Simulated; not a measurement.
Runs of the program on YSi2. The structure is monoclinic, space group C2/c (No. 15). Conventional cell: a = 5.614 Å, b = 5.611 Å, c = 7.798 Å, α = 90.00°, β = 110.28°, γ = 90.00°. Around Y (site symmetry 2) lie 12 Si at 3.04 to 3.17 Å. Si (site symmetry 1) has 3 Si at 2.34 to 2.41 Å as nearest neighbours. The cell comes from a database or a generator and needn't be the stable form of this composition.

| task | level | potentials or basis | U | k mesh | cutoff (eV) | smearing | driver | hubbard projectors | delta | double counting | atoms under strain | gap on the mesh (eV) | pressure (GPa) | largest force (eV/Å) |
| --- | --- | --- | --- | --- | --- | --- | --- | --- | --- | --- | --- | --- | --- | --- |
| phonons | PBEsol+D3(BJ)-ATM | JTH PAW | - | 5 × 5 × 3 | 900 | gaussian 0.01 eV | - | - | - | - | - | none | - | - |
| projected density of states | PBE+D3(BJ)+ATM | NC | - | 7 × 7 × 4 | 980 | methfessel-paxton 0.1 eV | chain | - | - | - | - | none | (a) | 0.10 |
| phonons | PBEsol+D3(BJ)+ATM | JTH PAW | - | 5 × 5 × 3 | 900 | gaussian 0.01 eV | chain | - | - | - | - | none | - | - |
| density of states | PBEsol+D4 | PseudoDojo stringent | - | 7 × 7 × 4 | 980 | cold 0.05 eV | chain | - | - | - | - | none | -4.0 | 0.11 |

Alike in all rows: no spin polarisation; cell as given.

Q: Estimate the missing entries.

A: (a) -2.5.

Caveats: pairwise dispersion overbinds metals, which lowers pressure and volume; some modes are imaginary (some runs).

A k mesh can miss the band edges, and the runs leave out spin-orbit coupling on Y.

A gap of «none» marks a metal or a gap under the smearing width.

Cost: 4 timed runs behind this took 23 to 60 s of wall time each, on 2 threads of Intel Xeon 6975P-C (Granite Rapids). Launch command of the longest: `dft run input.yaml --threads 2 --pin off --max-ram 5120MiB --backend cpu --events-out ev --progress --plain --runs-dir out`. The hosts were shared, and the program was a development build.
